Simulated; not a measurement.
A 4-atom cell of SnS (Cmcm) from a materials database: a one-shot G0W0 calculation (G0W0@r2SCAN with 708 empty bands, a screening cutoff of 220 eV and a 4×4×4 mesh, norm-conserving potentials). Cell and atoms come from a relaxation with r2SCAN+rVV10.

Input (YAML):
```yaml
crystal:
  lattice:
    - [2.0302867242, -5.7895471808, 0.0]
    - [2.0302867242, 5.7895471808, 0.0]
    - [0.0, 0.0, 4.0646078198]
  atoms:
    - { symbol: Sn, position: [0.8747565325, 0.1252434675, 0.75] }
    - { symbol: Sn, position: [0.1252434675, 0.8747565325, 0.25] }
    - { symbol: S, position: [0.6524399757, 0.3475600243, 0.75] }
    - { symbol: S, position: [0.3475600243, 0.6524399757, 0.25] }
kpoints:
  mp_grid: { grid: [4, 4, 4] }
hamiltonian:
  xc: r2scan
  pseudopotentials: { kind: nc }
scf:
  occupations: { method: fixed }
gw:
  n_empty_bands: 708
  ecut_chi: 220
  qp_bands: [v2, c2]
  qp_kpoints: band_edges
  screening: { model: contour_deformation }
```

Problem. It ran on 1 × NVIDIA H100 80GB HBM3 with 4 threads of AMD EPYC 7R13 Processor (Zen 3) (shared host), load about 1.9 per core. About how long did it take, and how much host memory at the peak?

Solution. About 2.5 min, with a peak of 5.4 GiB.

Abridged output:
```
Pseudopotential: Sn, nc, valence charge 14, recommended cutoff 1220 eV (normal)
Pseudopotential: S, nc, valence charge 6, recommended cutoff 770 eV (normal)
Functional definition: r2SCAN
Crystal: 4 atoms, lattice volume = 95.554 Å³
Basis set: ecut = 1220 eV, 9269 PW (Γ)
Bands: 24, of which v1, the nominal top of the filled ones, is band 20 counted from 1 (19 counted from 0)
Symmetry: 8 space group operations
Space group: Cmcm (ITA 63)
k-points: 21 of 64
SCF iter   1: HF=-5008.725754 eV  Δρ=2.43e-2  dr2=6.53e-1
SCF iter   2: HF=-5008.728317 eV  Δρ=1.30e-2  dr2=1.55e-1
SCF iter   3: HF=-5008.774307 eV  Δρ=3.10e-3  dr2=6.45e-3
SCF iter   4: HF=-5008.777253 eV  Δρ=8.73e-4  dr2=6.18e-4
SCF iter   5: HF=-5008.777134 eV  Δρ=2.05e-4  dr2=2.16e-5
SCF iter   6: HF=-5008.777145 eV  Δρ=5.79e-5  dr2=2.15e-6
SCF iter   7: HF=-5008.777146 eV  Δρ=1.39e-5  dr2=1.35e-7
SCF iter   8: HF=-5008.777146 eV  Δρ=4.71e-6  dr2=1.61e-8
SCF 1 converged in 8 iterations: F = -5008.777146 eV  dr2 = 1.61e-8
SCF converged after 8 iterations
Free energy (F): -5008.777146 eV
Fermi energy:    8.513954 eV
--- G₀W₀: contour deformation, 8 samples at zero and on the imaginary axis and 1 off it, 64 q-points, 708 empty bands' worth ---
    ik  band        ε_KS         Σx   Σc(E_QP)       V_xc       Z   E_QP_lin       E_QP  E_QP is
     0    19      6.2519   -17.5050     2.2301   -14.9355  0.7213     5.9097     5.9125  root
     0    20      7.8944   -16.9568     1.2449   -15.2851  0.7454     7.4639     7.4676  root
     0    21     12.3894    -5.6088    -4.2995    -9.6522  0.7755    12.1346    12.1334  root
     0    22     12.9351    -8.2762    -4.8165   -12.9657  0.7313    12.8086    12.8081  root
     2    19      8.1030   -16.4364     0.7285   -15.2815  0.7575     7.6736     7.6765  root
     2    20      8.1030   -16.4364     0.7285   -15.2815  0.7575     7.6736     7.6765  root
     2    21      9.9140    -8.4950    -3.6017   -11.9137  0.7779     9.7314     9.7310  root
     2    22      9.9140    -8.4950    -3.6017   -11.9137  0.7779     9.7314     9.7310  root
     3    19      7.5179   -16.8664     1.1017   -15.3589  0.7471     7.1086     7.1121  root
     3    20      7.7534   -16.4721     1.0731   -14.9664  0.7489     7.3173     7.3208  root
     3    21     10.4925    -8.5660    -3.7938   -12.1796  0.7746    10.3128    10.3122  root
     3    22     11.6722    -8.4281    -4.2631   -12.6081  0.7581    11.5893    11.5891  root
     4    19      6.8352   -16.3061     1.3583   -14.5328  0.7420     6.4161     6.4202  root
     4    20      7.8795   -16.4380     0.9026   -15.1096  0.7538     7.4506     7.4538  root
     4    21     10.4379    -8.5099    -3.8580   -12.2430  0.7746    10.3132    10.3129  root
     4    22     11.2651    -9.3611    -3.9861   -13.2359  0.7608    11.1540    11.1538  root
     6    19      7.5512   -15.8934     1.0136   -14.4720  0.7510     7.1400     7.1434  root
     6    20      8.5140   -15.7004     0.1616   -15.0824  0.7668     8.0546     8.0576  root
     6    21     10.1782    -8.5040    -3.5875   -11.9343  0.7752    10.0214    10.0210  root
     6    22     10.2500    -8.4975    -3.7405   -12.1650  0.7765    10.1771    10.1770  root
     8    19      6.3512   -16.9412     1.8750   -14.6437  0.7309     5.9241     5.9287  root
     8    20      6.3512   -16.9412     1.8750   -14.6437  0.7309     5.9241     5.9287  root
     8    21     11.4000    -7.8444    -4.0738   -11.7724  0.7695    11.2544    11.2540  root
     8    22     11.4000    -7.8444    -4.0738   -11.7724  0.7695    11.2544    11.2540  root
     9    19      7.4246   -15.1993     0.9327   -13.8532  0.7515     7.0075     7.0112  root
     9    20      8.4353   -15.0789     0.0784   -14.5527  0.7678     7.9846     7.9875  root
     9    21     10.2103    -8.4120    -3.7375   -12.0745  0.7774    10.1353    10.1352  root
     9    22     10.2782    -9.1382    -3.5962   -12.5476  0.7749    10.0919    10.0914  root
    13    19      6.8591   -15.6448     1.1045   -14.1116  0.7466     6.4262     6.4305  root
    13    20      7.7943   -16.4454     1.0229   -15.0045  0.7519     7.3732     7.3763  root
    13    21     10.1628    -9.0580    -3.7698   -12.6813  0.7777    10.0166    10.0163  root
    13    22     11.1139    -9.0535    -4.0202   -12.9659  0.7634    11.0063    11.0060  root
    14    19      6.9450   -16.2435     1.2481   -14.5712  0.7459     6.5170     6.5208  root
    14    20      6.9450   -16.2435     1.2481   -14.5712  0.7459     6.5170     6.5208  root
    14    21     10.4965    -8.9442    -3.7202   -12.5200  0.7731    10.3523    10.3520  root
    14    22     10.4965    -8.9442    -3.7202   -12.5200  0.7731    10.3523    10.3520  root
  […]
```

The points are ik 0 = (0, 0, 0) (Γ), ik 2 = (0, 0, -1/2), ik 3 = (0, 1/4, 0), ik 4 = (0, 1/4, 1/4), ik 6 = (0, -1/2, 0), ik 8 = (0, -1/2, -1/2), ik 9 = (1/4, 1/4, 0), ik 13 = (1/4, -1/2, 1/4), ik 14 = (1/4, -1/2, -1/2), ik 18 = (-1/2, -1/2, 0), ik 19 = (-1/2, -1/2, 1/4); band 20 is the last filled one.

G0W0 moves the gap on the mesh from 0.56 eV (r2SCAN) to 0.88 eV (k = (0, -1/2, 0) to k = (-1/2, -1/2, 0)). Renormalisation factors Z lie between 0.72 and 0.78. The G0W0 figures hold for the stated bands, cutoff and mesh and aren't extrapolated.

No spin polarisation and no zero-point or thermal motion.

No spin-orbit coupling is included; it can move band edges with weight on the heavy atoms by tenths of an eV.

For so narrow a gap this mesh doesn't settle the screening, and the bands and cutoff are finite.
